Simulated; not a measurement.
# LaIr2Si2 (ThCr2Si2 type): from the first guess to the electronic structure, part 2 of 2

Aim: bring LaIr2Si2 (ThCr2Si2 type) to zero pressure, then compute its bands, density of states and charges.

DFT PBE, scalar-relativistic, plane waves, PAW. The steps go on from the part before.

**4. The electronic structure**

input.yaml reads:

```yaml
crystal:
  lattice:
    - [-2.0707252309, 2.0707252309, 5.1838743532]
    - [2.0707252309, -2.0707252309, 5.1838743532]
    - [2.0707252309, 2.0707252309, -5.1838743532]
  atoms:
    - { symbol: La, position: [0.0, 0.0, 0.0] }
    - { symbol: Ir, position: [0.75, 0.25, 0.5] }
    - { symbol: Ir, position: [0.25, 0.75, 0.5] }
    - { symbol: Si, position: [0.3723637247, 0.3723637247, 0.0] }
    - { symbol: Si, position: [0.6276362753, 0.6276362753, 0.0] }
basis:
  ecutwfc: 420
  ecutrho_ratio: 4
kpoints:
  mp_grid: { grid: [10, 10, 10] }
  band_path:
    path:
      - [[0.0, 0.0, 0.0], [0.0, 0.0, 0.5], [0.25, 0.25, 0.25], [0.0, 0.5, 0.0], [0.0, 0.0, 0.0], [0.5, 0.5, -0.5], [0.2898911, 0.7101089, -0.2898911]]
      - [[-0.2898911, 0.2898911, 0.2898911], [0.0, 0.0, 0.0]]
      - [[0.0, 0.0, 0.5], [-0.0797822, 0.0797822, 0.5]]
      - [[0.5, 0.5, -0.0797822], [0.5, 0.5, -0.5]]
    npoints: 14
hamiltonian:
  xc: pbe
scf:
  occupations: { method: gaussian, width: 0.05 }
  n_extra_bands: 20
output:
  forces: true
  stress: true
  eigenvalues: true
  populations: true
  hubbard: { sites: [{ species: La, l: f }] }
  dos: { projected: true, de: 0.02, nscf_kmesh: { grid: [15, 15, 15] } }
  bader: true
  write_density: true
  write_potential: true
  elf: true
  volumetric_format: npy
```

On the command line:

```bash
$ dft run input.yaml --threads 4 --pin off --max-ram 7168MiB --backend cpu --events-out ev --progress --plain --runs-dir out
```

Output:

```text
Warning: RAYON_NUM_THREADS=4 ignored (pool sized by the plan → 4); use --threads N
La: projections on atomic orbitals take those of the free atom [Kr 4d10] 4f0 5s2 5p6 5d1 6s2, of charge +0.00 (hamiltonian.pseudopotentials.projection_atoms); the dataset's partial waves leave at most 1.9e-5 of an orbital's norm unspanned inside its sphere
scf.n_extra_bands = 20 over 27 filled bands (N_el = 53.0): the run solves 47 bands
Engine: dft, aarch64-unknown-linux-gnu
Pseudopotentials: kind: paw
Pseudopotential: La, paw, valence charge 11, recommended cutoff 420 eV (normal), La.paw
Pseudopotential: Ir, paw, valence charge 17, recommended cutoff 420 eV (normal), Ir.paw
Pseudopotential: Si, paw, valence charge 4, recommended cutoff 420 eV (normal), Si.paw
Functional definition: PBE
  parameter kappa = 0.804
  parameter beta = 0.06672455060314922
  exchange = pbe_x(kappa = kappa, mu = beta*pi^2/3)
  correlation = pbe_c(beta = beta)
Crystal: 5 atoms, lattice volume = 88.912 Å³
Basis set: ecut = 420 eV, 1693 PW (Γ), exchange–correlation on 80×80×80 points (8 copies of the dense FFT grid, shifted against one another)
Bands: 47, of which v1, the nominal top of the filled ones, is band 27 counted from 1 (26 counted from 0)
Symmetry: 16 space group operations
Space group: I4/mmm (ITA 139), of the structure as read, at distance tolerance 4.5e-5 Å
k-points: 102 of 1000
Non-local potential: La, projectors of the file, l = 0: 3, l = 1: 2, l = 2: 2, l = 3: 3
Non-local potential: Ir, projectors of the file, l = 0: 3, l = 1: 2, l = 2: 2, l = 3: 1
Non-local potential: Si, projectors of the file, l = 0: 2, l = 1: 2, l = 2: 2
PAW form: soft (Blöchl's): semilocal exchange-correlation on the pseudo side does not see the compensation charge
PAW one-centre angular grid: La, 590 points (default); XC on 64 Gauss nodes
PAW one-centre angular grid: Ir, 590 points (default); XC on 64 Gauss nodes
PAW one-centre angular grid: Si, 110 points (default); XC on 64 Gauss nodes
Initial density: superposition of atomic densities (neutral atoms: chi_scale 0, normalization atom), corrected by the library's trained network
Initial wavefunctions: pseudopotential atomic-orbital guess
Functional: x = pbe(κ = 0.804, μ = 0.2195149727645171), c = pbe(β = 0.06672455060314922)
SCF iter   1: F=—  HF=-31397.510378 eV  |F-HF|=—  |Δ(HF+E_count)|=         —  Δρ=2.18e-3  dr2=3.16e-3  ethr=1.77e-3  ⟨swp⟩=5.1  Hψ=18625  notcnv=0  defer=325
preconditioner: auto → Kerker (q_TF=auto, 2.503 Å⁻¹)  [metal: Δε(μ)=0.015 eV  Ē_g=10.548 eV  σ=0.050 eV  W_gap=0.17  n_scr=32 (ndim 8)  ℏωp=23.3 eV  f_vac=0.000  D(μ)=2.67/eV (n_scr^D=14)]
SCF iter   2: F=—  HF=-31397.511022 eV  |F-HF|=—  |Δ(HF+E_count)|=   6.44e-4  Δρ=1.23e-3  dr2=1.08e-3  ethr=5.97e-6  ⟨swp⟩=2.1  Hψ=7560  notcnv=0  defer=664
SCF iter   3: F=—  HF=-31397.511196 eV  |F-HF|=—  |Δ(HF+E_count)|=   1.74e-4  Δρ=2.24e-4  dr2=7.78e-5  ethr=2.03e-6  ⟨swp⟩=2.1  Hψ=4934  notcnv=0  defer=664
SCF iter   4: F=—  HF=-31397.511176 eV  |F-HF|=—  |Δ(HF+E_count)|=   2.00e-5  Δρ=7.55e-5  dr2=8.78e-6  ethr=1.47e-7  ⟨swp⟩=2.0  Hψ=5177  notcnv=0  defer=664
SCF iter   5: F=—  HF=-31397.511176 eV  |F-HF|=—  |Δ(HF+E_count)|=   2.31e-7  Δρ=1.50e-5  dr2=5.09e-7  ethr=1.66e-8  ⟨swp⟩=2.0  Hψ=5384  notcnv=0  defer=664
SCF iter   6: F=-31397.511176 eV  HF=-31397.511176 eV  |F-HF|=1.60e-8  |Δ(HF+E_count)|=   7.29e-8  Δρ=3.80e-6  dr2=2.39e-8  ethr=1.89e-10  ⟨swp⟩=13.7  Hψ=32761  notcnv=0
SCF 1 converged in 6 iterations: F = -31397.511176 eV  dr2 = 2.39e-8
NSCF: frozen V_eff on 130 k-points
NSCF: frozen V_eff on 288 k-points
SCF converged after 6 iterations
Free energy (F): -31397.511176 eV
Harris-Foulkes:  -31397.511176 eV  (|F-HF|=1.60e-8)
Internal energy: -31397.507772 eV  (E = F + TS)
E sigma→0 (E₀):  -31397.509474 eV
Entropy (-TS):   -0.003404 eV (-0.681 meV/atom)
Fermi energy:    16.099570 eV
--- Per-component energies (eV) ---
  E_band       = -391.859425
  E_kinetic    = 1526.352282
  E_local      = -4344.302524  (includes V_loc(G=0)·N_el)
  E_nonlocal   = 290.365003
  E_hartree    = 1757.721557
  E_xc         = -789.795251
  E_vxc        = -846.810400  (∫ρ·V_xc dr)
  E_paw        = -24889.041501  (= ΣΔE_a)
  E_vpaw       = -532.914171  (= ΣTr[D̂ρ^β])
  E_aug_tail   = 0.000128  (compensation charges beyond the density's cutoff)
  E_ewald      = -4948.807468
  E_smearing   = -0.003404  (= −TS)
  E_closure    = 0.000000  (closes the sum)
  Σ components = -31397.511176   (vs F -31397.511176, Δ=0.00e0)
--- Forces (eV/Å), atoms counted from 1 ---
  atom   1  La    -0.00000000     0.00000000     0.00000000
  atom   2  Ir     0.00000000     0.00000000     0.00000000
  atom   3  Ir     0.00000000     0.00000000     0.00000000
  atom   4  Si     0.00000000    -0.00000000    -0.00028478
  atom   5  Si     0.00000000    -0.00000000     0.00028478
  max |Σ_I F_I| component: 4.16e-17 eV/Å
--- Stress (GPa, compression-positive) ---
        0.012097       0.000000       0.000000
        0.000000       0.012097      -0.000000
        0.000000      -0.000000      -0.003583
  P = ⅓ Tr σ = 0.0069 GPa (0.069 kbar)
--- Band table (eV; the first three rows and the last of 102) ---
  k-point 0: bands = ["-76.2970", "-76.2818", "-33.3528", "-33.3528", "-33.1775", "-33.1775", "-33.0911", "-33.0526", "-16.1569", "-0.0409", "0.1214", "0.1214", "4.8262", "7.5940", "9.4141", "10.8261", "11.1398", "11.1398", "13.0756", "13.2348", "13.2348", "13.5224", "14.0669", "14.8545", "14.8621", "14.8621", "15.3512", "16.5157", "17.5385", "17.5385", "18.4773", "18.5020", "18.6151", "18.7732", "18.7732", "19.1798", "20.0031", "20.0031", "20.1927", "20.4774", "21.0199", "22.1447", "22.1447", "23.8363", "24.1376", "25.1268", "25.1268"]
  k-point 1: bands = ["-76.2963", "-76.2825", "-33.3550", "-33.3347", "-33.1966", "-33.1759", "-33.0892", "-33.0544", "-16.1521", "-0.0319", "0.0578", "0.0894", "5.0674", "7.6607", "9.6069", "10.7313", "11.1822", "11.2830", "12.4657", "12.6440", "13.6123", "13.8094", "14.0419", "14.5081", "14.6123", "14.8687", "15.3942", "16.7034", "16.9580", "17.7337", "18.4975", "18.5414", "18.6346", "18.7439", "18.7670", "18.8645", "20.0095", "20.1429", "20.6041", "20.7143", "21.3979", "22.1601", "22.6783", "23.2820", "24.0146", "24.9710", "25.3696"]
  k-point 2: bands = ["-76.2944", "-76.2844", "-33.3605", "-33.2870", "-33.2463", "-33.1717", "-33.0842", "-33.0590", "-16.1395", "-0.0751", "-0.0091", "0.0066", "5.6762", "7.8263", "9.7428", "10.7234", "11.4736", "11.5140", "11.6796", "12.0172", "13.4733", "13.8069", "14.0130", "14.0992", "14.1021", "14.9667", "15.5169", "16.4088", "16.9108", "18.1060", "18.5196", "18.6284", "18.6451", "18.6677", "18.7166", "18.7186", "20.2038", "20.5756", "20.7035", "21.0485", "21.0561", "21.9552", "22.2511", "23.6401", "24.4836", "24.7535", "25.9777"]
  k-point 101: bands = ["-76.2970", "-76.2818", "-33.3529", "-33.3529", "-33.1775", "-33.1775", "-33.0913", "-33.0525", "-16.1528", "-0.2103", "0.1353", "0.1353", "5.9883", "6.4086", "9.9069", "10.8419", "10.8419", "10.8504", "11.8669", "12.5403", "12.9734", "12.9734", "14.9167", "15.7415", "15.7415", "15.7870", "16.5155", "17.6063", "18.0620", "18.2111", "18.2820", "18.2820", "18.5985", "18.7130", "18.9850", "18.9850", "19.5864", "19.9937", "19.9937", "20.4748", "21.3605", "21.3605", "21.7822", "21.7822", "22.0021", "22.3619", "22.5198"]
--- Löwdin populations: 5 sites ---
  site symbol       q [e]
     0     La     10.9904
     1     Ir     16.6295
     2     Ir     16.6295
     3     Si      4.1348
     4     Si      4.1348
  spilling = 0.009075 (of n_electrons = 53.000000)
--- Bader charges: 5 sites ---
  site symbol  charge [e]  shift [e]
     0     La      1.4942     0.0000
     1     Ir     -1.2928     0.0128
     2     Ir     -1.2928     0.0128
     3     Si      0.5457     0.0128
     4     Si      0.5457     0.0128
  estimated error of the sums over rays = 9.3e-4 e
--- Occupation matrices: 1 shell (Löwdin-built; ε = 2.00e-2, provisional) ---
  La0 f_4F: site group D4h (4/mmm)
  La0 f_4F -      Tr n = 0.1150  λ = 0.010 0.010 0.012 0.013 0.023 0.023 0.024  [7× z3 0.14 Eu(0.57)]
  Tr n, λ and their labels are of the run-group-symmetrised matrices; stabiliser: 32 of 32 elements of G0×{1,Θ} (closed), max defect 6.1e-17 at τ = 4.2e-3
```

It took 36 s on 4 threads of Arm Neoverse V1, shared host; peak memory 0.94 GiB.

Result: volume 17.782 Å³/atom, pressure 0.01 GPa, metallic.

From the band file, the three levels under and over the Fermi level at the path's corners (eV, zero at the Fermi level):

```
point             filled           empty
    Γ  -1.24 -1.24 -0.75  0.42 1.44 1.44
    X  -1.81 -1.78 -0.85  0.84 0.89 1.69
    P  -1.82 -1.28 -1.28  0.87 0.87 1.69
    N  -2.39 -1.54 -0.04  1.27 1.80 2.10
    M  -0.36 -0.36 -0.31  0.42 1.51 1.96
    S  -2.79 -2.69 -0.22  0.15 0.24 2.10
   S0  -2.79 -2.69 -0.22  0.15 0.24 2.10
    R  -1.86 -1.03 -0.90  0.85 0.86 1.88
    G  -1.86 -1.03 -0.90  0.85 0.86 1.88
```

Bands that cross the Fermi level on the path (counted from 0), with the number of crossings: 25: 4, 26: 7.

Counts of states by energy window, in eV from the Fermi level:

```
from  to  total  Ir 5d  La 4f  Si 3p  La 5d
  -7  -6   1.26   0.49   0.00   0.41   0.08
  -6  -5   2.87   1.43   0.01   0.89   0.12
  -5  -4   4.96   3.14   0.02   1.17   0.29
  -4  -3   5.41   3.58   0.03   1.08   0.33
  -3  -2   5.26   4.02   0.04   0.60   0.28
  -2  -1   3.27   2.05   0.04   0.50   0.40
  -1   0   1.90   0.62   0.07   0.41   0.51
   0   1   2.75   1.19   0.16   0.48   0.69
   1   2   3.12   0.82   0.83   0.48   0.65
   2   3  12.95   0.41  11.07   0.28   0.77
   3   4   3.48   0.22   1.15   0.36   0.97
   4   5   3.97   0.30   0.31   0.69   1.74
   5   6   4.40   0.40   0.14   1.37   1.41
```

Below -7 eV the file holds 3.5 more states, down to its end at -10 eV.

The projection uses the shells of the potentials' files: it has no valence p orbitals on Ir, so such weight is missing from the shares.

The maps below are laid out on this run's own conventional cell (a, b, c = 4.141, 4.141, 10.368 Å).

Density in a lattice plane of the grid's cell (edges 4.14 and 10.37 Å, at 0.000 of the third edge), which holds La and Ir and Si.

Ten even steps from '0' (0.07 e/Å³) to '9' (8.98 e/Å³):
```
1100000001
0000000000
0000000000
0000464000
0001898100
0001464100
0000000000
0000000000
0000000000
0000000000
0000000000
0000000000
0000000000
0001464100
0001898100
0000464000
0000000000
0000000000
1100000001
1110000011
```
Columns run along the first of these edges and rows up along the second, over one cell in 10 and 20 even steps from the bottom left corner. Atoms in the plane (fractional): La at (0.00, 0.00), Ir at (0.50, 0.75), Ir at (0.50, 0.25), Si at (0.00, 0.37), Si at (0.00, 0.63).

ELF in the same plane.

Values, 12 rows by 6 columns:
```
0.82 0.59 0.18 0.38 0.18 0.60
0.06 0.19 0.33 0.43 0.33 0.19
0.31 0.34 0.62 0.29 0.62 0.34
0.19 0.63 0.40 0.43 0.40 0.63
0.41 0.61 0.51 0.38 0.51 0.61
0.84 0.64 0.23 0.12 0.23 0.64
0.41 0.61 0.51 0.38 0.51 0.61
0.19 0.63 0.40 0.43 0.40 0.63
0.31 0.34 0.62 0.29 0.62 0.34
0.06 0.19 0.33 0.43 0.33 0.19
0.82 0.60 0.18 0.38 0.18 0.59
0.02 0.80 0.23 0.12 0.23 0.80
```
Columns run along the first of these edges and rows up along the second, over one cell in 6 and 12 even steps from the bottom left corner. Atoms in the plane (fractional): La at (0.00, 0.00), Ir at (0.50, 0.75), Ir at (0.50, 0.25), Si at (0.00, 0.37), Si at (0.00, 0.63).

Both are smooth fields of the valence electrons: close to the nuclei they are not physical.

Outside the cores ELF peaks at 0.85 on the Si–Si line, 1.1 Å from Si; 0.70 on the Si–Ir line, 0.9 Å from Si.

**5. Results**

This closing draws on all 2 parts. Changes of volume or cell count from the first structure of part 1.

| quantity | value |
| --- | --- |
| space group | I4/mmm (No. 139) |
| conventional cell | a = 4.141 Å, b = 4.141 Å, c = 10.368 Å, α = 90.00°, β = 90.00°, γ = 90.00° |
| volume | 17.782 Å³/atom |
| pressure | 0.01 GPa |
| gap | none (metal) |
| states at the Fermi level | 1.9 per eV per cell |
| Bader charges | La +1.49; Ir -1.29; Si +0.55 e |
| highest ELF outside the cores | 0.85, about 1.1 Å from Si |

What this shows: From the first run shown, the volume went from 17.35 to 17.78 Å³/atom (+2.5 %) in one relaxation, where the pressure is zero within 0.01 GPa. Bands cross the Fermi level, so it is a metal at this level; the largest share of the states at the Fermi level is La 5d (34 % of the projected weight, then Ir 5d with 32 %). La gives up the most charge, +1.49 e by Bader's partition. Against the measured lattice constant a of LaIr2Si2, 4.1111 Å (300 K; powder; “Superconductivity in the YIr2Si2 and LaIr2Si2 Polymorphs”, 2012, arxiv:1205.6667), the calculated 4.141 Å is off by +0.7 %. The calculation is for 0 K without zero-point motion. A measured lattice constant c of LaIr2Si2 is 10.3001 Å (300 K; powder; “Superconductivity in the YIr2Si2 and LaIr2Si2 Polymorphs”, 2012, arxiv:1205.6667); the calculated 10.368 Å misses it by +0.7 %. Spin–orbit coupling is left out, though the cell holds Ir; in elements this heavy it can shift levels and gaps by tenths of an eV.
